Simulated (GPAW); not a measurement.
**MoSe2 in GPAW: the effect of Hubbard term**

MoSe2:

```xyz
6
Lattice="1.6460 -2.8510 0.0000 3.2920 0.0000 0.0000 1.6460 -0.9503 12.9280" Properties=species:S:1:pos:R:3 pbc="T T T"
Mo    3.2853   -1.7699    0.0146
Mo    1.6527   -1.0810    6.4507
Se    4.9666   -2.8167    4.7962
Se    3.2635   -1.9349   11.3781
Se    4.9840   -2.8164    8.0884
Se    1.6000   -0.9849    1.6089
```

The cell isn't the ideal one: a zone-boundary wave of random shape, sigma 0.05 Å.

Alike in all runs:

```yaml
Program: GPAW 26.7.0
Task: dielectric tensor
Functional: PBE
Potentials_or_basis: GPAW PAW data sets (gpaw-data 1.2.1)
Cutoff: 450 eV
Basis: pw
k_mesh: 6 × 6 × 2
Occupations: fermi-dirac, width 0.001 eV
Spin: no spin polarisation
Response_ecut: 80 eV
Maxiter: 150
Response_k_mesh: 5 × 5 × 2
Response_bands: 74
Kernels: "[\"RPA\"]"
Coarser_k_mesh: 5 × 5 × 2
```

```csv
Hubbard term,gap on the mesh (eV),dielectric constant (mean)
none,0.78,12.66
Mo d U = 2.0 eV,0.76,12.64
Mo d U = 4.0 eV,0.73,12.57
Mo d U = 6.0 eV,?,?
```

What does the run with Hubbard term Mo d U = 6.0 eV give?

gap on the mesh none; dielectric constant 15.81 mean.

Worked out: A straight line through the other rows of the dielectric constant, of slope -0.0225  per eV, extrapolates to 12.53 , against the run's 15.81.

Caveats: all runs use coarse meshes; the long-wavelength limit can be off by several per cent where d states take part; an odd mesh through Γ misses points on the zone boundary, where band edges often lie (some runs); response on these states lacks terms of the Hamiltonian (some runs); U without spin polarisation on a metal has little footing (some runs).

A gap of «none» marks a metal or a gap under the smearing width.

Run times: 4 timed runs behind this (inputs of 6 atoms) needed 6.5 to 12 min of wall time each, on one thread of Arm Neoverse V1. The hosts were shared with other jobs, which can slow a run.
